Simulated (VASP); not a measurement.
Here is a VASP 6.6.1 calculation.

INCAR

```
ALGO = Normal
EDIFF = 1E-7
ENCUT = 520
GGA = CA
ISIF = 2
ISMEAR = -1
LASPH = True
LCHARG = True
LELF = True
LREAL = False
LVHAR = True
LWAVE = False
NBANDS = 18
NELM = 100
PREC = Accurate
SIGMA = 0.05
```

KPOINTS

```
k-points
0
Gamma
  13 13 13
```

Contents of POSCAR:

```
TiPd
1.0
    3.1600391086      0.0000000000      0.0000000000
    0.0000000000      3.1600391086      0.0000000000
    0.0000000000      0.0000000000      3.2075580000
Ti Pd
1 1
Direct
    0.5000000000      0.5000000000      0.5000000000
    0.0000000000      0.0000000000      0.0000000000
```

Potentials or basis: VASP PAW LDA potentials, release 64 (Ti_sv, Pd).

Launch:

```console
$ cat potpaw_LDA.64/Ti_sv/POTCAR potpaw_LDA.64/Pd/POTCAR > POTCAR
$ mpirun -np 1 vasp_std > vasp.out
```

Q: What does it give for the band gap on the k mesh?

A: None (metal or under the smearing width).

Q: Estimate the pressure.

A: -10.8 GPa.

Stress tensor (GPa, compression positive):
```
-10.87   0.00   0.00
  0.00 -10.87   0.00
  0.00   0.00 -10.59
```

Cost: the LDA single point behind this (2 atoms in its input) took 48 s on one MPI rank of Intel Xeon Platinum 8375C (Ice Lake). The host was shared with other jobs.
